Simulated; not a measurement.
# TlNiF3 (Pm-3m): equation of state

How stiff is TlNiF3 in PBEsol, and what volume does it want? The cell is scaled to several volumes.

Program: an electronic-structure code. These are calculated values, not measurements. Logs are shortened: lines on timing, memory, paths and dates and some standing lists are left out, and cuts for length are marked.

## (1) Starting point

Symmetry: Pm-3m, No. 221, cubic system. The conventional cell has a = 4.087 Å, b = 4.087 Å, c = 4.087 Å, α = 90.00°, β = 90.00°, γ = 90.00°. Tl (site symmetry m-3m) is surrounded by 12 F at 2.89 Å. Ni (site symmetry m-3m) is surrounded by 6 F at 2.04 Å. F (site symmetry 4/mmm) has 2 Ni at 2.04 Å as nearest neighbours.

The cell comes from a database or a generator and needn't be the stable form of this composition.

## (2) Single point, PBEsol, collinear spin, ferromagnetic start, 12.84 Å³/atom (volume scaled by 0.94)

File input.yaml:

```yaml
crystal:
  lattice:
    - [4.0039186512, 0.0, 0.0]
    - [0.0, 4.0039186512, 0.0]
    - [0.0, 0.0, 4.0039186512]
  atoms:
    - { symbol: Tl, position: [0.5, 0.5, 0.5] }
    - { symbol: Ni, position: [0.0, 0.0, 0.0], spin: 1.0 }
    - { symbol: F, position: [0.0, 0.0, 0.5] }
    - { symbol: F, position: [0.0, 0.5, 0.0] }
    - { symbol: F, position: [0.5, 0.0, 0.0] }
hamiltonian:
  xc: pbesol
  pseudopotentials: { kind: paw }
magnetization:
  spin_polarized: true
kpoints:
  mp_grid: { grid: [7, 7, 7] }
scf:
  occupations: { method: fermi_dirac, width: 0.05 }
output:
  forces: true
  stress: true
  eigenvalues: true
  write_density: true
  write_potential: true
  elf: true
  volumetric_format: npy
```

Potentials or basis: built-in PAW.

Launch:

```
$ dft run input.yaml --threads 2 --pin off --max-ram 5632MiB --backend cpu --events-out ev --progress --plain --runs-dir out
```

Log:

```text
Warning: RAYON_NUM_THREADS=2 ignored (pool sized by the plan → 2); use --threads N
Engine: dft, aarch64-unknown-linux-gnu
Pseudopotentials: kind: paw
Pseudopotential: Tl, paw, valence charge 13, recommended cutoff 420 eV (normal), Tl.paw
Pseudopotential: Ni, paw, valence charge 18, recommended cutoff 420 eV (normal), Ni.paw
Pseudopotential: F, paw, valence charge 7, recommended cutoff 420 eV (normal), F.paw
Functional definition: PBEsol
  exchange = pbesol_x
  correlation = pbesol_c
Crystal: 5 atoms, lattice volume = 64.188 Å³
Basis set: ecut = 420 eV, 1237 PW (Γ), exchange–correlation on 54×54×54 points (8 copies of the dense FFT grid, shifted against one another)
Bands: 32, of which v1, the nominal top of the filled ones, is band 26 counted from 1 (25 counted from 0)
Symmetry: 48 space group operations
Space group: Pm-3m (ITA 221), of the structure as read, at distance tolerance 4.0e-5 Å
Magnetic group: BNS 221.92 (UNI 1594), of the structure as read, at distance tolerance 4.0e-5 Å
k-points: 20 of 343
Non-local potential: Tl, projectors of the file, l = 0: 2, l = 1: 2, l = 2: 2, l = 3: 1
Non-local potential: Ni, projectors of the file, l = 0: 3, l = 1: 2, l = 2: 3, l = 3: 1
Non-local potential: F, projectors of the file, l = 0: 2, l = 1: 2, l = 2: 1
PAW form: soft (Blöchl's): semilocal exchange-correlation on the pseudo side does not see the compensation charge
PAW frozen core: Tl, regenerated for the run's functional, and the local potential with it (the file was generated under x = pbe(κ = 0.804, μ = 0.2195149727645171), c = pbe(β = 0.06672455060314922))
PAW frozen core: Ni, regenerated for the run's functional, and the local potential with it (the file was generated under x = pbe(κ = 0.804, μ = 0.2195149727645171), c = pbe(β = 0.06672455060314922))
PAW frozen core: F, regenerated for the run's functional, and the local potential with it (the file was generated under x = pbe(κ = 0.804, μ = 0.2195149727645171), c = pbe(β = 0.06672455060314922))
PAW one-centre angular grid: Tl, 590 points (default); XC on 64 Gauss nodes
PAW one-centre angular grid: Ni, 590 points (default); XC on 64 Gauss nodes
PAW one-centre angular grid: F, 110 points (default); XC on 64 Gauss nodes
Initial density: superposition of atomic densities (chi_scale 0.1, normalization cell, long waves kept (reshape's long-wave potential 0.05 eV rms))
Starting moments: Σ|m| = 1 μB on 1 of 5 sites
Initial wavefunctions: pseudopotential atomic-orbital guess
Functional: x = pbesol(κ = 0.804, μ = 0.12345679012345678), c = pbesol(β = 0.046)
SCF iter   1: F=—  HF=-19509.208690 eV  |F-HF|=—  |Δ(HF+E_count)|=         —  Δρ=2.20e-1 (↑1.44e-1 ↓2.20e-1)  dr2=6.37e1  dr2_m=1.74e0  M=0.078 μB ∫|m|=0.085 μB  β_m=0.30  ethr=3.10e-3  ⟨swp⟩=6.2  Hψ=5081  notcnv=0
Mixer restart at iter 1: flushing history
preconditioner: auto → Kerker (q_TF=auto, 2.634 Å⁻¹)  [metal: Δε(μ)=0.003 eV  Ē_g=13.654 eV  σ=0.050 eV  W_gap=0.02  n_scr=18 (ndim 8)  ℏωp=30.7 eV  f_vac=0.000  D(μ)=3.15/eV (n_scr^D=26)]
spin=Collinear: Kerker preconditioning applied to the charge; magnetization (m = ρ↑ − ρ↓) channel mixes plain (no charge-response kernel on spin).
SCF iter   2: F=—  HF=-19503.044159 eV  |F-HF|=—  |Δ(HF+E_count)|=    6.16e0  Δρ=6.11e-2 (↑4.50e-2 ↓6.11e-2)  dr2=5.12e0  dr2_m=5.88e-1  M=0.175 μB ∫|m|=0.178 μB  β_m=0.34  ethr=3.10e-3  ⟨swp⟩=3.6  Hψ=3324  notcnv=0  defer=46
SCF iter   3: F=—  HF=-19502.045599 eV  |F-HF|=—  |Δ(HF+E_count)|=   9.99e-1  Δρ=3.76e-2 (↑2.61e-2 ↓3.76e-2)  dr2=1.93e0  dr2_m=2.30e-1  M=0.170 μB ∫|m|=0.172 μB  β_m=0.51  ethr=3.10e-3  ⟨swp⟩=2.9  Hψ=2475  notcnv=0  defer=40
SCF iter   4: F=—  HF=-19501.498550 eV  |F-HF|=—  |Δ(HF+E_count)|=   5.47e-1  Δρ=1.32e-2 (↑1.32e-2 ↓1.06e-2)  dr2=2.55e-1  dr2_m=2.85e-3  M=0.180 μB ∫|m|=0.181 μB  β_m=0.58  ethr=3.10e-3  ⟨swp⟩=2.0  Hψ=2467  notcnv=0  defer=40
SCF iter   5: F=—  HF=-19501.456482 eV  |F-HF|=—  |Δ(HF+E_count)|=   4.21e-2  Δρ=7.31e-3 (↑6.18e-3 ↓7.31e-3)  dr2=9.48e-2  dr2_m=4.15e-4  M=0.179 μB ∫|m|=0.180 μB  β_m=0.79  ethr=4.90e-4  ⟨swp⟩=2.2  Hψ=1969  notcnv=0  defer=40
SCF iter   6: F=—  HF=-19501.442979 eV  |F-HF|=—  |Δ(HF+E_count)|=   1.35e-2  Δρ=1.73e-3 (↑1.73e-3 ↓1.46e-3)  dr2=7.60e-3  dr2_m=6.01e-4  M=0.195 μB ∫|m|=0.196 μB  β_m=0.89  ethr=1.82e-4  ⟨swp⟩=2.9  Hψ=2216  notcnv=0  defer=40
SCF iter   7: F=—  HF=-19501.442729 eV  |F-HF|=—  |Δ(HF+E_count)|=   2.50e-4  Δρ=1.12e-3 (↑1.12e-3 ↓6.89e-4)  dr2=2.25e-3  dr2_m=6.15e-5  M=0.203 μB ∫|m|=0.204 μB  β_m=0.95  ethr=1.46e-5  ⟨swp⟩=2.0  Hψ=1800  notcnv=0  defer=40
SCF iter   8: F=—  HF=-19501.442061 eV  |F-HF|=—  |Δ(HF+E_count)|=   6.68e-4  Δρ=5.70e-4 (↑3.95e-4 ↓5.70e-4)  dr2=8.29e-5  dr2_m=1.24e-4  M=0.216 μB ∫|m|=0.217 μB  β_m=0.97  ethr=4.33e-6  ⟨swp⟩=2.0  Hψ=2024  notcnv=0  defer=40
SCF iter   9: F=—  HF=-19501.442071 eV  |F-HF|=—  |Δ(HF+E_count)|=   9.72e-6  Δρ=6.79e-4 (↑5.06e-4 ↓6.79e-4)  dr2=1.93e-5  dr2_m=2.04e-4  M=0.228 μB ∫|m|=0.230 μB  β_m=0.97  ethr=1.59e-7  ⟨swp⟩=2.4  Hψ=1974  notcnv=0  defer=40
SCF iter  10: F=-19501.573135 eV  HF=-19501.852730 eV  |F-HF|=2.80e-1  |Δ(HF+E_count)|=         —  Δρ=7.70e-2 (↑7.00e-2 ↓7.70e-2)  dr2=5.57e-2  dr2_m=3.17e0  M=1.538 μB ∫|m|=1.543 μB  β_m=0.97  ethr=3.71e-8  ⟨swp⟩=2.7  Hψ=2543  notcnv=0  defer=40
Mixer restart at iter 10: flushing history
SCF iter  11: F=—  HF=-19501.760830 eV  |F-HF|=—  |Δ(HF+E_count)|=   9.19e-2  Δρ=3.18e-2 (↑3.18e-2 ↓2.97e-2)  dr2=1.87e-2  dr2_m=5.48e-1  M=1.995 μB ∫|m|=2.011 μB  β_m=0.99  ethr=3.71e-8  ⟨swp⟩=4.7  Hψ=4608  notcnv=0  defer=40
SCF iter  12: F=—  HF=-19501.798993 eV  |F-HF|=—  |Δ(HF+E_count)|=         —  Δρ=2.38e-2 (↑2.38e-2 ↓8.85e-3)  dr2=1.17e-1  dr2_m=1.40e-1  M=2.000 μB ∫|m|=2.042 μB  β_m=0.99  ethr=3.71e-8  ⟨swp⟩=4.6  Hψ=5395  notcnv=0  defer=43
Mixer restart at iter 12: flushing history
SCF iter  13: F=—  HF=-19501.890571 eV  |F-HF|=—  |Δ(HF+E_count)|=   9.16e-2  Δρ=2.03e-2 (↑1.38e-2 ↓2.03e-2)  dr2=3.54e-1  dr2_m=9.28e-3  M=2.000 μB ∫|m|=2.028 μB  β_m=0.81  ethr=3.71e-8  ⟨swp⟩=4.8  Hψ=4966  notcnv=0  defer=43
SCF iter  14: F=—  HF=-19501.736647 eV  |F-HF|=—  |Δ(HF+E_count)|=   1.54e-1  Δρ=6.10e-3 (↑6.10e-3 ↓3.48e-3)  dr2=2.80e-2  dr2_m=1.44e-3  M=2.000 μB ∫|m|=2.036 μB  β_m=0.73  ethr=3.71e-8  ⟨swp⟩=5.1  Hψ=5549  notcnv=0  defer=43
SCF iter  15: F=—  HF=-19501.718536 eV  |F-HF|=—  |Δ(HF+E_count)|=   1.81e-2  Δρ=1.06e-3 (↑1.06e-3 ↓6.17e-4)  dr2=9.54e-4  dr2_m=4.93e-5  M=2.000 μB ∫|m|=2.034 μB  β_m=0.87  ethr=3.71e-8  ⟨swp⟩=4.0  Hψ=4045  notcnv=0  defer=43
SCF iter  16: F=—  HF=-19501.718003 eV  |F-HF|=—  |Δ(HF+E_count)|=   5.33e-4  Δρ=2.26e-4 (↑2.26e-4 ↓1.77e-4)  dr2=1.15e-4  dr2_m=7.59e-7  M=2.000 μB ∫|m|=2.034 μB  β_m=0.87  ethr=3.71e-8  ⟨swp⟩=3.0  Hψ=2764  notcnv=0  defer=43
SCF iter  17: F=—  HF=-19501.717961 eV  |F-HF|=—  |Δ(HF+E_count)|=   4.16e-5  Δρ=7.93e-5 (↑7.93e-5 ↓7.64e-5)  dr2=2.79e-5  dr2_m=6.09e-8  M=2.000 μB ∫|m|=2.034 μB  β_m=0.93  ethr=3.71e-8  ⟨swp⟩=2.0  Hψ=2312  notcnv=0  defer=43
SCF iter  18: F=—  HF=-19501.717953 eV  |F-HF|=—  |Δ(HF+E_count)|=   8.92e-6  Δρ=4.11e-5 (↑2.47e-5 ↓4.11e-5)  dr2=1.42e-6  dr2_m=8.43e-8  M=2.000 μB ∫|m|=2.034 μB  β_m=0.97  ethr=3.71e-8  ⟨swp⟩=2.2  Hψ=1900  notcnv=0  defer=43
SCF iter  19: F=—  HF=-19501.717953 eV  |F-HF|=—  |Δ(HF+E_count)|=   3.27e-7  Δρ=1.54e-5 (↑5.45e-6 ↓1.54e-5)  dr2=1.04e-7  dr2_m=2.62e-8  M=2.000 μB ∫|m|=2.034 μB  β_m=0.98  ethr=2.72e-9  ⟨swp⟩=2.1  Hψ=1951  notcnv=0  defer=43
SCF iter  20: F=—  HF=-19501.717953 eV  |F-HF|=—  |Δ(HF+E_count)|=   2.10e-8  Δρ=2.12e-6 (↑4.88e-7 ↓2.12e-6)  dr2=2.14e-9  dr2_m=7.59e-10  M=2.000 μB ∫|m|=2.034 μB  β_m=0.99  ethr=2.00e-10  ⟨swp⟩=2.0  Hψ=2276  notcnv=0  defer=43
SCF iter  21: F=-19501.717953 eV  HF=-19501.717953 eV  |F-HF|=8.00e-11  |Δ(HF+E_count)|=  3.71e-10  Δρ=3.60e-7 (↑2.36e-7 ↓3.60e-7)  dr2=1.50e-10  dr2_m=1.85e-11  M=2.000 μB ∫|m|=2.034 μB  ethr=4.12e-12  ⟨swp⟩=9.9  Hψ=7536  notcnv=0
SCF 1 converged in 21 iterations: F = -19501.717953 eV  dr2 = 1.50e-10
at 1 of the mixer's solves, the last at iteration 9, it left a direction of its history that read negative out of its fit and stepped the other way along it
SCF converged after 21 iterations
Magnetization: 1.9997 μB (26.9999 up, 25.0001 down)
Absolute magnetization: 2.0327 μB (∫|ρ↑−ρ↓|, with the PAW one-centre terms)
Spin contamination: 0.0018 ħ² per cell (⟨S²⟩ above its minimum at these occupations)
Per-site moments (μB) at R_I (Å): [(-0.0007782214201688038, 1.1678691872029112), (1.6735285453082083, 0.82580822181), (0.08592306247167716, 0.82580822181), (0.08592306247167722, 0.82580822181), (0.08592306247167732, 0.82580822181)]
Free energy (F): -19501.717953 eV
Harris-Foulkes:  -19501.717953 eV  (|F-HF|=8.00e-11)
Internal energy: -19501.717204 eV  (E = F + TS)
E sigma→0 (E₀):  -19501.717579 eV
Entropy (-TS):   -0.000748 eV (-0.150 meV/atom)
Fermi energy:    8.642634 eV
--- Per-component energies (eV) ---
  E_band       = -474.815720
  E_kinetic    = 1225.308072
  E_local      = -7106.456475  (includes V_loc(G=0)·N_el)
  E_nonlocal   = 1187.511845
  E_hartree    = 2882.653054
  E_xc         = -546.972676
  E_vxc        = -552.513918  (∫ρ·V_xc dr)
  E_paw        = -12193.667409  (= ΣΔE_a)
  E_vpaw       = -993.977015  (= ΣTr[D̂ρ^β])
  E_aug_tail   = 0.006512  (compensation charges beyond the density's cutoff)
  E_ewald      = -4950.463009
  E_core_change = 0.362882  (= ΣΔE_core)
  E_smearing   = -0.000748  (= −TS)
  E_closure    = -0.000000  (closes the sum)
  Σ components = -19501.717953   (vs F -19501.717953, Δ=0.00e0)
--- Forces (eV/Å), atoms counted from 1 ---
  atom   1  Tl     0.00000000    -0.00000000     0.00000000
  atom   2  Ni    -0.00000000     0.00000000    -0.00000000
  atom   3  F      0.00000000     0.00000000     0.00000000
  atom   4  F      0.00000000    -0.00000000     0.00000000
  atom   5  F      0.00000000    -0.00000000     0.00000000
  max |Σ_I F_I| component: 5.11e-29 eV/Å
--- Stress (GPa, compression-positive) ---
        5.015231       0.000000       0.000000
       -0.000000       5.015231       0.000000
        0.000000       0.000000       5.015231
  P = ⅓ Tr σ = 5.0152 GPa (50.152 kbar)
--- Band table (eV; the first three rows and the last of 40) ---
  k-point 0 ↑: bands = ["-95.6107", "-56.1361", "-56.1361", "-56.1361", "-14.8044", "-14.0785", "-14.0785", "-0.8358", "-0.8358", "-0.7249", "-0.7249", "-0.7249", "2.4749", "2.4749", "2.4749", "4.5532", "4.7510", "4.7510", "4.7510", "4.7716", "4.7716", "4.7716", "5.8164", "5.8164", "6.3593", "6.3593", "6.3593", "14.2887", "16.6183", "16.6183", "16.6183", "19.4152"]
  k-point 1 ↑: bands = ["-95.6108", "-56.1362", "-56.1361", "-56.1361", "-14.7668", "-14.0980", "-14.0763", "-0.8581", "-0.8105", "-0.7597", "-0.7597", "-0.7233", "2.2585", "2.5523", "2.5523", "3.7389", "4.5789", "4.5789", "4.7605", "4.7988", "4.7988", "5.4661", "5.8167", "6.2950", "6.3579", "6.5189", "6.5189", "14.1501", "15.9581", "16.5366", "16.5366", "19.6191"]
  k-point 2 ↑: bands = ["-95.6107", "-56.1363", "-56.1361", "-56.1361", "-14.6699", "-14.1539", "-14.0712", "-0.9075", "-0.8341", "-0.8341", "-0.7534", "-0.7195", "1.8983", "2.7495", "2.7495", "2.9126", "4.2140", "4.2140", "4.7830", "4.8855", "4.8855", "5.8174", "6.3322", "6.3549", "6.8084", "6.8084", "7.0108", "13.0550", "16.1378", "16.3490", "16.3490", "20.1431"]
  k-point 19 ↓: bands = ["-93.4464", "-54.0228", "-54.0228", "-54.0228", "-14.0765", "-14.0390", "-14.0390", "-0.7618", "-0.7516", "-0.7516", "-0.6597", "-0.6597", "1.1906", "2.5758", "2.7513", "2.7513", "3.0858", "3.0858", "5.4387", "5.4387", "5.4447", "6.2555", "8.2336", "8.2352", "8.2352", "10.6960", "10.6960", "14.4743", "14.8386", "14.8386", "18.0175", "18.2641"]
```

It took 7.5 s on 2 threads of Arm Neoverse V2, shared host; peak memory 0.38 GiB.

Results:

- Free energy: -19501.7180 eV
- Pressure: 5.0 GPa
- Band gap on the k mesh: 0.41 eV, indirect (least direct gap 0.73 eV)
- Net moment: 2.00 μB per cell
- Absolute moment: 2.03 μB per cell
- Site moments: Tl -0.00; Ni +1.67; F +0.09 μB

Caveat: odd divisions of the mesh miss points on the zone boundary, where band edges often lie, so the gap on the mesh can be too wide; the pressure holds a Pulay correction of +0.7 GPa for the finite cutoff; spin-orbit coupling is left out, which as a rule narrows the gap of such compounds by several tenths of an eV; a cell with one magnetic atom can't hold antiferromagnetic order, which such compounds often take; the PAW data sets come from PBE, with cores solved anew for the run's functional, which leaves a small shift of forces and pressure.

## (3) Single point, PBEsol, collinear spin, ferromagnetic start, 13.11 Å³/atom (volume scaled by 0.96)

input.yaml: that of step 2 with these lines changed.

```diff
@@ -2,5 +2,5 @@
   lattice:
-    - [4.0039186512, 0.0, 0.0]
-    - [0.0, 4.0039186512, 0.0]
-    - [0.0, 0.0, 4.0039186512]
+    - [4.0321161904, 0.0, 0.0]
+    - [0.0, 4.0321161904, 0.0]
+    - [0.0, 0.0, 4.0321161904]
   atoms:
@@ -24,5 +24 @@
   eigenvalues: true
-  write_density: true
-  write_potential: true
-  elf: true
-  volumetric_format: npy
```

Potentials or basis: built-in PAW.

Launch:

```
$ dft run input.yaml --threads 2 --pin off --max-ram 5632MiB --backend cpu --events-out ev --progress --plain --runs-dir out
```

It took 4.8 s on 2 threads of Arm Neoverse V2, shared host; peak memory 0.37 GiB.

Results (log left out):

```yaml
Free_energy: -19501.7509 eV
Pressure: 2.7 GPa
Band_gap_on_the_k_mesh: 0.42 eV, indirect (least direct gap 0.73 eV)
Net_moment: 2.00 μB per cell
Absolute_moment: 2.03 μB per cell
Site_moments: Tl -0.00; Ni +1.68; F +0.09 μB
```

Caveat: odd divisions of the mesh miss points on the zone boundary, where band edges often lie, so the gap on the mesh can be too wide; the pressure holds a Pulay correction of +0.6 GPa for the finite cutoff; spin-orbit coupling is left out, which as a rule narrows the gap of such compounds by several tenths of an eV; a cell with one magnetic atom can't hold antiferromagnetic order, which such compounds often take; the PAW data sets come from PBE, with cores solved anew for the run's functional, which leaves a small shift of forces and pressure.

## (4) Single point, PBEsol, collinear spin, ferromagnetic start, 13.38 Å³/atom (volume scaled by 0.98)

input.yaml: that of step 3 with these lines changed.

```diff
@@ -2,5 +2,5 @@
   lattice:
-    - [4.0321161904, 0.0, 0.0]
-    - [0.0, 4.0321161904, 0.0]
-    - [0.0, 0.0, 4.0321161904]
+    - [4.059924767, 0.0, 0.0]
+    - [0.0, 4.059924767, 0.0]
+    - [0.0, 0.0, 4.059924767]
   atoms:
```

Launch:

```
$ dft run input.yaml --threads 2 --pin off --max-ram 5632MiB --backend cpu --events-out ev --progress --plain --runs-dir out
```

Run time: 4.2 s. Hardware: 2 threads of Arm Neoverse V2, shared host; peak memory 0.39 GiB.

The run converged. Its results:

| Quantity | Value |
| --- | --- |
| Free energy | -19501.7658 eV |
| Pressure | 0.7 GPa |
| Band gap on the k mesh | 0.43 eV, indirect (least direct gap 0.73 eV) |
| Net moment | 2.00 μB per cell |
| Absolute moment | 2.03 μB per cell |
| Site moments | Tl -0.00; Ni +1.68; F +0.08 μB |

Caveat: odd divisions of the mesh miss points on the zone boundary, where band edges often lie, so the gap on the mesh can be too wide; the pressure holds a Pulay correction of +0.6 GPa for the finite cutoff; spin-orbit coupling is left out, which as a rule narrows the gap of such compounds by several tenths of an eV; a cell with one magnetic atom can't hold antiferromagnetic order, which such compounds often take; the PAW data sets come from PBE, with cores solved anew for the run's functional, which leaves a small shift of forces and pressure.

## (5) Single point, PBEsol, collinear spin, ferromagnetic start, 13.66 Å³/atom

input.yaml: that of step 4 with these lines changed.

```diff
@@ -2,5 +2,5 @@
   lattice:
-    - [4.059924767, 0.0, 0.0]
-    - [0.0, 4.059924767, 0.0]
-    - [0.0, 0.0, 4.059924767]
+    - [4.0873575233, 0.0, 0.0]
+    - [0.0, 4.0873575233, 0.0]
+    - [0.0, 0.0, 4.0873575233]
   atoms:
```

Launch:

```
$ dft run input.yaml --threads 2 --pin off --max-ram 5632MiB --backend cpu --events-out ev --progress --plain --runs-dir out
```

Wall time 4.4 s (2 threads of Arm Neoverse V2, shared host); peak memory 0.38 GiB.

Results (log left out):

- Free energy: -19501.7642 eV
- Pressure: -1.0 GPa
- Band gap on the k mesh: 0.43 eV, indirect (least direct gap 0.72 eV)
- Net moment: 2.00 μB per cell
- Absolute moment: 2.03 μB per cell
- Site moments: Tl -0.00; Ni +1.68; F +0.08 μB

Caveat: odd divisions of the mesh miss points on the zone boundary, where band edges often lie, so the gap on the mesh can be too wide; the pressure holds a Pulay correction of +0.6 GPa for the finite cutoff; spin-orbit coupling is left out, which as a rule narrows the gap of such compounds by several tenths of an eV; a cell with one magnetic atom can't hold antiferromagnetic order, which such compounds often take; the PAW data sets come from PBE, with cores solved anew for the run's functional, which leaves a small shift of forces and pressure.

## (6) Single point, PBEsol, collinear spin, ferromagnetic start, 13.93 Å³/atom (volume scaled by 1.02)

input.yaml: that of step 5 with these lines changed.

```diff
@@ -2,5 +2,5 @@
   lattice:
-    - [4.0873575233, 0.0, 0.0]
-    - [0.0, 4.0873575233, 0.0]
-    - [0.0, 0.0, 4.0873575233]
+    - [4.114426905, 0.0, 0.0]
+    - [0.0, 4.114426905, 0.0]
+    - [0.0, 0.0, 4.114426905]
   atoms:
```

Potentials or basis: built-in PAW.

Launch:

```
$ dft run input.yaml --threads 2 --pin off --max-ram 5632MiB --backend cpu --events-out ev --progress --plain --runs-dir out
```

Run time: 4.3 s. Hardware: 2 threads of Arm Neoverse V2, shared host; peak memory 0.38 GiB.

The run converged. Its results:

```
Free energy            : -19501.7485 eV
Pressure               : -2.6 GPa
Band gap on the k mesh : 0.44 eV, indirect (least direct gap 0.72 eV)
Net moment             : 2.00 μB per cell
Absolute moment        : 2.03 μB per cell
Site moments           : Tl -0.00; Ni +1.69; F +0.08 μB
```

Caveat: odd divisions of the mesh miss points on the zone boundary, where band edges often lie, so the gap on the mesh can be too wide; the pressure holds a Pulay correction of +0.6 GPa for the finite cutoff; spin-orbit coupling is left out, which as a rule narrows the gap of such compounds by several tenths of an eV; a cell with one magnetic atom can't hold antiferromagnetic order, which such compounds often take; the PAW data sets come from PBE, with cores solved anew for the run's functional, which leaves a small shift of forces and pressure.

[end of part 1 of 2]
